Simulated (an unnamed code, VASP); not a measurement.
Given: the input of a run of VASP 6.6.1 on Cu3SbS4.

Contents of INCAR:

```
PREC = Accurate
ENCUT = 520
EDIFF = 1E-6
ISMEAR = -1
SIGMA = 0.05
LREAL = F
LASPH = T
NELM = 60
ALGO = Fast
ISIF = 2
LWAVE = F
LCHARG = F
GGA = PE
IBRION = 2
NSW = 40
EDIFFG = -0.005
```

Contents of KPOINTS:

```
Automatic mesh
0
Gamma
  5 5 5
```

Contents of POSCAR:

```
Cu3SbS4
1.0
   -2.6685945000      2.6685945000      5.3816500000
    2.6685945000     -2.6685945000      5.3816500000
    2.6685945000      2.6685945000     -5.3816500000
Sb Cu S
1 3 4
Direct
    0.0000000000      0.0000000000      0.0000000000
    0.5000000000      0.5000000000      0.0000000000
    0.7500000000      0.2500000000      0.5000000000
    0.2500000000      0.7500000000      0.5000000000
    0.8746900000      0.3831500000      0.0000000000
    0.1253100000      0.1253100000      0.5084600000
    0.3831500000      0.8746900000      0.0000000000
    0.6168500000      0.6168500000      0.4915400000
```

Potentials or basis: VASP PAW PBE potentials, release 64 (Sb, Cu, S).

Launch:

```console
$ cat potpaw_PBE.64/Sb/POTCAR potpaw_PBE.64/Cu/POTCAR potpaw_PBE.64/S/POTCAR > POTCAR
$ mpirun -np 1 vasp_std > vasp.out
```

Question: Set up the same calculation for the unnamed code. Potentials there: unnamed-code PAW.

Answer: As run (the cutoff follows the program's own potentials):

File input.yaml:

```yaml
crystal:
  lattice:
    - [-2.6685945, 2.6685945, 5.38165]
    - [2.6685945, -2.6685945, 5.38165]
    - [2.6685945, 2.6685945, -5.38165]
  atoms:
    - { symbol: Sb, position: [0.0, 0.0, 0.0] }
    - { symbol: Cu, position: [0.5, 0.5, 0.0] }
    - { symbol: Cu, position: [0.75, 0.25, 0.5] }
    - { symbol: Cu, position: [0.25, 0.75, 0.5] }
    - { symbol: S, position: [0.87469, 0.38315, 0.0] }
    - { symbol: S, position: [0.12531, 0.12531, 0.50846] }
    - { symbol: S, position: [0.38315, 0.87469, 0.0] }
    - { symbol: S, position: [0.61685, 0.61685, 0.49154] }
hamiltonian:
  xc: pbe
  pseudopotentials: { kind: paw }
kpoints:
  mp_grid: { grid: [5, 5, 5] }
scf:
  occupations: { method: fermi_dirac, width: 0.05 }
output:
  forces: true
  stress: true
  eigenvalues: true
relax:
  f_tol: 0.01
  max_steps: 40
```

Potentials or basis: unnamed-code PAW.

Run with:

```console
$ dft run input.yaml --threads 4 --pin off --max-ram 11264MiB --backend cpu --events-out ev --progress --plain --runs-dir out
```

Both were run:

|  | VASP | unnamed code | unnamed code less VASP |
| --- | --- | --- | --- |
| gap on the k mesh at the Fermi level, each at its own relaxed structure (eV) | none | none | - |
| energy change over the relaxation (meV/atom) | -18 | -20 | -2.0 |

A gap of «none» marks a metal or a gap that the smearing closes. The two sets of potentials don't hold the same shells in valence.

Caveats: the run has no spin polarisation. The runs have no spin-orbit coupling, so splittings on Sb are missing.

Time and hardware:

- unnamed code: 20 s of wall time on 4 threads of an Arm Neoverse V2, started by `dft run input.yaml --threads 4 --pin off --max-ram 11264MiB --backend cpu --events-out ev --progress --plain --runs-dir out`.

Each time is that of a single run on a shared host, so it is rough. The unnamed code's time covers its whole relaxation, of 5 steps. The unnamed code was a development build.
